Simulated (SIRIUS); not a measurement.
A run of SIRIUS 7.10.0 is set up as follows.

sirius.json

```json
{
  "control": {
    "processing_unit": "cpu",
    "verbosity": 2,
    "num_bands_to_print": 16,
    "print_forces": true,
    "print_stress": true
  },
  "parameters": {
    "electronic_structure_method": "pseudopotential",
    "xc_functionals": ["XC_GGA_X_PBE", "XC_GGA_C_PBE"],
    "gk_cutoff": 9.2,
    "pw_cutoff": 18.4,
    "ngridk": [10, 10, 10],
    "shiftk": [0, 0, 0],
    "smearing": "fermi_dirac",
    "smearing_width": 0.0018374661,
    "num_bands": 16,
    "num_mag_dims": 0,
    "num_dft_iter": 100,
    "energy_tol": 1e-08,
    "density_tol": 1e-06
  },
  "iterative_solver": {
    "type": "davidson",
    "min_tolerance": 1e-10
  },
  "mixer": {
    "type": "anderson",
    "beta": 0.7,
    "max_history": 8
  },
  "settings": {
    "tol_ne": 1e-10
  },
  "unit_cell": {
    "lattice_vectors": [
      [0.0, 4.346370086639, 4.346370086639],
      [4.346370086639, 0.0, 4.346370086639],
      [4.346370086639, 4.346370086639, 0.0]
    ],
    "atom_coordinate_units": "lattice",
    "atom_types": ["Zr", "N"],
    "atom_files": {
      "N": "N.json",
      "Zr": "Zr.json"
    },
    "atoms": {
      "Zr": [
        [0.499076, 0.504185, 0.497828]
      ],
      "N": [
        [0.000427, -0.004565, 0.006417]
      ]
    }
  }
}
```

Potentials or basis: PseudoDojo 0.4.1 PBE standard (scalar relativistic).

The run is started by

```bash
$ upf_to_json N.upf
$ upf_to_json Zr.upf
$ OMP_NUM_THREADS=1 sirius.scf --input=sirius.json --output=out.json --task=0
```

Estimate the pressure.

-0.5 GPa.

What does it give for the band gap on the k mesh?

None (metal or under the smearing width).

Forces in eV/Å, atoms in the order of the input:
```
Zr  -0.004  0.222 -0.166
N    0.004 -0.222  0.166
```

Timing: the PBE single point behind this (2 atoms in its input) took 6.7 min of wall time on one thread of Arm Neoverse V2. The host was shared with other jobs, which can slow a run.
